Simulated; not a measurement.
A plane-wave DFT run (scalar-relativistic PAW potentials unless the input names others): input and command.

```yaml
crystal:
  lattice:
    - [0.0, 4.2954329525, 4.2954329525]
    - [4.2954329525, 0.0, 4.2954329525]
    - [4.2954329525, 4.2954329525, 0.0]
  atoms:
    - { symbol: Rb, position: [0.75, 0.75, 0.75] }
    - { symbol: Rb, position: [0.25, 0.25, 0.25] }
    - { symbol: Te, position: [0.0, 0.0, 0.0] }
basis:
  ecutwfc: "40 Ry/bohr"
kpoints:
  mp_grid: { grid: [6, 6, 6] }
hamiltonian:
  xc: pbe
scf:
  occupations: { method: gaussian, width: 0.02 }
  max_iter: 60
output:
  forces: true
  eigenvalues: true
  stress: true
```

```bash
dft run input.yaml --threads 1 --pin off --max-ram 1331MiB --backend cpu --events-out ev --progress --plain --runs-dir out
```

Task: Will this input run?

Result: The program refuses it, because of a cutoff in the wrong unit (basis.ecutwfc: 420 → "40 Ry/bohr"). With the sound run's settings it is accepted.

Abridged log:
```
Error: YAML parse error: error: line 11 column 12: unknown unit factor `Ry/bohr`
  --> <input>:11:12
   |
 9 |     - { symbol: Te, position: [0.0, 0.0, 0.0] }
10 | basis:
11 |   ecutwfc: "40 Ry/bohr"
   |            ^ unknown unit factor `Ry/bohr`
12 | kpoints:
13 |   mp_grid: { grid: [6, 6, 6] }
   |
```